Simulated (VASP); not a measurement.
# VH2: single point with PBE

The system is VH2.

```
V H
1.0
     0.00000    2.13550    2.13550
     2.13550    0.00000    2.13550
     2.13550    2.13550    0.00000
V H
1 2
Direct
  0.00000 0.00000 0.00000
  0.75000 0.75000 0.75000
  0.25000 0.25000 0.25000
```

```json
{"Program": "VASP 6.6.1", "Task": "single point", "Functional": "PBE", "Potentials or basis": "VASP PAW PBE potentials, release 64 (V_sv, H)", "Cutoff": "520 eV", "k mesh": "11 × 11 × 11", "Occupations": "fermi-dirac, width 0.05 eV", "Spin": "collinear spin, ferromagnetic start", "Starting moments": "[2.0, 0.0, 0.0] μB"}
```

The pressure is -6.8 GPa and the band gap on the k mesh is none (metal or under the smearing width). The net moment is 0.00 μB per cell and the valence electrons inside the program's atomic spheres are V 11.57; H 0.60.

Levels at points of the mesh, in eV from the Fermi level:
Spin up:
```
           k point  band 6  band 7  band 8  band 9  band 10  band 11
(0.00, 0.00, 0.00)   -0.95   -0.95   -0.95    0.70     0.70     1.03
```
Spin down:
```
           k point  band 4  band 5  band 6  band 7  band 8  band 9  band 10  band 11  band 12  band 13
(0.00, 0.00, 0.00)  -38.30  -11.33   -0.95   -0.95   -0.95    0.71     0.71     1.03    15.63    17.10
```

Wall time 30 s on 1 thread of Intel(R) Xeon(R) Platinum 8559C (Emerald Rapids) (shared host), peak memory 0.15 GiB.
